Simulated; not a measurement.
## YAs: the change of pressure and energy less free atoms with volume per atom

All results are calculated. Periodic Kohn-Sham DFT of a crystal at fixed atoms; pressure and stress are positive in compression; the energy is the free energy less that of spherical unpolarised free atoms; site moments are those in the method's own spheres, positive along +z.

Cell of the first row (space group Fm-3m, No. 225):
```
YAs
1.0
      0.0000     2.8440     2.8440
      2.8440     0.0000     2.8440
      2.8440     2.8440     0.0000
Y As
1 1
Direct
  0.00000 0.00000 0.00000
  0.50000 0.50000 0.50000
```

Settings of every row: method all-electron LAPW; functional PBE; relativity scalar; k mesh 12x12x12; filling fermi-dirac; smearing width 0.05 eV; basis error target 0.25 meV/atom; nucleus gaussian.

Atom start moment: 0 on all atoms.

```
row  volume per atom (Å³)  pressure (GPa)  energy less free atoms (eV/atom)
  1                23.002           6.274                           -6.1656
  2                23.607           3.791                           -6.1845
  3                24.213               ?                                 ?
  4                24.818          -0.342                           -6.1969
  5                25.423          -2.057                           -6.1923
```

Question: what pressure and energy less free atoms should row 3 give?

Worked fit of pressure. Take u = (V_r/V)^(2/3) − 1 with V_r = 24.212 Å³ an atom, which is twice the finite (Eulerian) strain; such expansions in the strain, on which the Birch-Murnaghan equation of state is built, carry the rest volume and the bulk modulus. The shown rows have u = 0.03477, 0.01701, -0.01635, -0.03201. Least squares give pressure = 1.5991 + 123.871 × u + 303.16 × u² GPa; a straight line predicts inner rows, each left out in turn, worse (root mean square 0.2 against 0.0076 GPa). The rows lie off it by 0.001, -0.003, 0.003, -0.002. The pressure vanishes at u = -0.0133, or V = 24.7 Å³ an atom, and there the bulk modulus at fixed shape and fractions is B = −V dP/dV = (2/3)(1 + u) dP/du = 76.2 GPa. The withheld row has u = -3e-05, so the fit gives 1.5991 + 123.871 × (-3e-05) + 303.16 × (-3e-05)² = 1.595 GPa.

The calculation gave 1.597 GPa. The fit lies 0.002 GPa (0.024 % of the column's range) below it; its largest miss of a shown row is 0.003 GPa.

Worked fit of energy less free atoms. Take u = (V_r/V)^(2/3) − 1 with V_r = 24.212 Å³ an atom, which is twice the finite (Eulerian) strain; such expansions in the strain, on which the Birch-Murnaghan equation of state is built, carry the rest volume and the bulk modulus. The shown rows have u = 0.03477, 0.01701, -0.01635, -0.03201. Least squares give energy less free atoms = −6.19459 + 0.3625 × u + 13.559 × u² eV/atom; a straight line predicts inner rows, each left out in turn, worse (root mean square 0.0087 against 1.2e-05 eV/atom). All shown rows lie on it to the printed digit. Its lowest point lies at u = -0.0134, or V = 24.71 Å³ an atom, and the curvature there gives the bulk modulus at fixed shape and fractions, B = (4/9)(1 + u)² E″(u)/V = 76.1 GPa. The withheld row has u = -3e-05, so the fit gives −6.19459 + 0.3625 × (-3e-05) + 13.559 × (-3e-05)² = -6.1946 eV/atom.

The calculation gave -6.1946 eV/atom. The fit meets it to the printed digit.

Run times: 5 timed runs behind this (inputs of 2 atoms) needed 18 to 32 s of wall time each (median 19 s), on one thread (processor not recorded). Launch command: `dft run input.yaml --threads 1 --pin off --max-ram 2048MiB --backend cpu --events-out ev --progress --plain --runs-dir out`. The program was a development build.
